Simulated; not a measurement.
Run this with the program, Python API and show what comes out.

`zrn.py`
```python
"""Dry run for ZrN: grids, bands and k-points."""

from dataclasses import replace

import dft as az
from pymatgen.core import Lattice, Structure
from pymatgen.io.ase import AseAtomsAdaptor

CUTOFF_EV = 420
KMESH = (9, 9, 5)
OCCUPATIONS = "Fermi-Dirac"
SIGMA = 0.1


def main() -> None:
    pmg_structure = Structure(
        Lattice([(3.18725, 0.0, 0.0), (-1.59362, 2.76024, 0.0), (0.0, 0.0, 5.49017)]),
        ["Zr", "Zr", "N", "N"],
        [
            (1 / 3, 2 / 3, 0.25),
            (2 / 3, 1 / 3, 0.75),
            (0.0, 0.0, 0.0),
            (0.0, 0.0, 0.5),
        ],
    )
    system = az.Crystal.from_ase(AseAtomsAdaptor.get_atoms(pmg_structure))

    setup = system.calculation()
    setup = setup.basis(CUTOFF_EV)
    setup = setup.kpoints(mesh=KMESH).functional(az.Functional.PBESOL)
    setup = setup.occupations(OCCUPATIONS, width=SIGMA)
    for repeats in [(1, 1, 1), (2, 1, 1), (2, 2, 1), (2, 2, 2)]:
        told = replace(setup, crystal=system.supercell(*repeats)).session().plan(dry_run=True).describe()
        print(repeats, "bands", told.n_bands, "plane waves", tuple(told.n_pw_range), "k-points", len(told.kweights), "grid", tuple(told.fft_dense), "symmetry operations", told.n_sym_ops)


if __name__ == "__main__":
    main()
```

```console
$ python zrn.py
(1, 1, 1) bands 21 plane waves (921, 954) k-points 36 grid (24, 24, 40) symmetry operations 24
(2, 1, 1) bands 42 plane waves (1864, 1906) k-points 75 grid (45, 24, 40) symmetry operations 16
(2, 2, 1) bands 84 plane waves (3756, 3804) k-points 36 grid (45, 45, 40) symmetry operations 96
(2, 2, 2) bands 168 plane waves (7537, 7584) k-points 36 grid (45, 45, 75) symmetry operations 192
```

The structure comes from a database and needn't be a stable phase.

Timing: the run behind this (4 atoms in its input) took 1.8 s of wall time on one thread of Arm Neoverse V1. The host was shared, and the program was a development build.
